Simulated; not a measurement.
Bulk crystal (NaBi) after relaxation:

```cif
data_structure
_symmetry_space_group_name_H-M 'P4/mmm'
_symmetry_Int_Tables_number 123
_cell_length_a 3.3643
_cell_length_b 3.3643
_cell_length_c 4.8967
_cell_angle_alpha 90.000
_cell_angle_beta 90.000
_cell_angle_gamma 90.000
_cell_volume 55.42
loop_
_atom_site_label
_atom_site_type_symbol
_atom_site_symmetry_multiplicity
_atom_site_Wyckoff_symbol
_atom_site_fract_x
_atom_site_fract_y
_atom_site_fract_z
_atom_site_occupancy
Bi1 Bi 1 a 0.00000 0.00000 0.00000 1
Na1 Na 1 d 0.50000 0.50000 0.50000 1
```

Miller indices refer to the conventional cell of P4/mmm (No. 123), a = 3.364 Å, b = 3.364 Å, c = 4.897 Å, α = 90.00°, β = 90.00°, γ = 90.00°.

The (101) slab of 4 planes, 8.3 Å thick with 15 Å of vacuum as cut; outer planes NaBi (top) and NaBi (bottom).

The calculation used an electronic-structure code, DFT PBEsol, scalar-relativistic, plane waves, PAW. Settings: cutoff 420 eV, Γ-centred mesh 10×6×1 on the computed 8-atom cell, Gaussian smearing of 0.10 eV; no spin polarisation. A dipole correction removes the field between periodic images along c.

The work function is left out: read from the slab's Fermi level and from the bulk's it differs by over 0.3 eV, so the slab is too thin for it.

Results for the relaxed slab:

```
Surface energy (mean of both faces) : 0.37 J/m²
```

Relaxation lowers the energy by 0.018 J/m² a face; the largest move is 0.134 Å.

```csv
plane (bottom to top),atoms,"spacing to next, bulk (Å)",relaxed (Å),change (%),rumpling (Å)
1,NaBi,2.773,2.759,-0.5,0.124
2,NaBi,2.773,2.845,+2.6,0.071
3,NaBi,2.773,2.759,-0.5,0.071
4,NaBi,,,,0.124
```

Slabs this thin can still miss converged surface energies by a few hundredths of a J/m² and work functions by about a tenth of an eV.

Spin-orbit coupling is left out, which matters for the bands of heavy elements.

Worked out: the slab's 8 atoms lie 0.929 eV above the same atoms in the bulk. Shared over two faces of 19.99 Å² this is 23.2 meV/Å², and 1 eV/Å² is 16.02 J/m², which gives 0.37 J/m². The top plane, flat in the bulk, buckles with Na 0.12 Å above Bi.

Wall time of the runs, where recorded: PBEsol cell relaxation (2 atoms), 14 s; PBEsol single point (2 runs, 2 to 8 atoms), 2.7 to 30 s each; PBEsol relaxation (8 atoms), 2.2 min. They ran on 2 threads of Arm Neoverse V2. Launch command: `dft run input.yaml --threads 2 --pin off --max-ram 5632MiB --backend cpu --events-out ev --progress --plain --runs-dir out`. The times give a sense of scale, and aren't a controlled comparison. The hosts were shared with other jobs. The program was a development build.
